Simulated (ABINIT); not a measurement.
Si:

```xyz
4
Lattice="3.8313 0.0000 0.0000 -1.9157 3.3180 0.0000 0.0000 0.0000 6.3326" Properties=species:S:1:pos:R:3 pbc="T T T"
Si    1.9157    1.1060    5.9336
Si    0.0000    2.2120    2.7673
Si    1.9157    1.1060    3.5653
Si    0.0000    2.2120    0.3990
```

This isn't the form of Si at room conditions, which is diamond.

```yaml
Program: ABINIT 10.8.3 (patched build)
Task: relaxation of cell and atoms
Functional: LDA
Potentials_or_basis: PseudoDojo NC SR LDA v0.4.1 standard
Cutoff: 435 eV
k_mesh: 6 × 6 × 3
Occupations: fermi-dirac, width 0.05 eV
Spin: no spin polarisation
```

At the start: pressure -2.3 GPa; volume 20.13 Å³/atom.

Question: How do energy, volume and symmetry change on relaxing?

Answer: Over 6 steps the energy falls by 3.8 meV/atom and the volume is 19.62 Å³/atom (-2.5 %); space group P6_3/mmc (No. 194, to 0.05 Å).

The path:
| step | energy change (eV) | largest force (eV/Å) | pressure (GPa) | volume (Å³) |
| --- | --- | --- | --- | --- |
| 1 | 0.0000 | 0.0203 | -2.34 | 80.50 |
| 2 | -0.0073 | 0.0126 | -1.71 | 79.93 |
| 3 | -0.0153 | 0.0056 | 0.06 | 78.41 |
| 4 | -0.0153 | 0.0030 | 0.00 | 78.46 |
| 5 | -0.0153 | 0.0016 | 0.00 | 78.46 |
| 6 | -0.0153 | 0.0003 | 0.00 | 78.46 |

Final structure:
```cif
data_structure
_symmetry_space_group_name_H-M 'P 1'
_symmetry_Int_Tables_number 1
_cell_length_a 3.7991
_cell_length_b 3.7991
_cell_length_c 6.2770
_cell_angle_alpha 90.000
_cell_angle_beta 90.000
_cell_angle_gamma 120.000
_cell_volume 78.46
loop_
_atom_site_label
_atom_site_type_symbol
_atom_site_fract_x
_atom_site_fract_y
_atom_site_fract_z
_atom_site_occupancy
Si1 Si 0.66667 0.33333 0.93707 1
Si2 Si 0.33333 0.66667 0.43707 1
Si3 Si 0.66667 0.33333 0.56293 1
Si4 Si 0.33333 0.66667 0.06293 1
```

Time and hardware: a run of the LDA cell relaxation behind this (4 atoms in its input) needed 8.3 s on 4 MPI ranks of AMD EPYC 9R45 (Zen 5). The command was `mpirun --bind-to none -np 4 abinit run.abi > log 2>&1`. The host was shared with other jobs, which can slow a run.
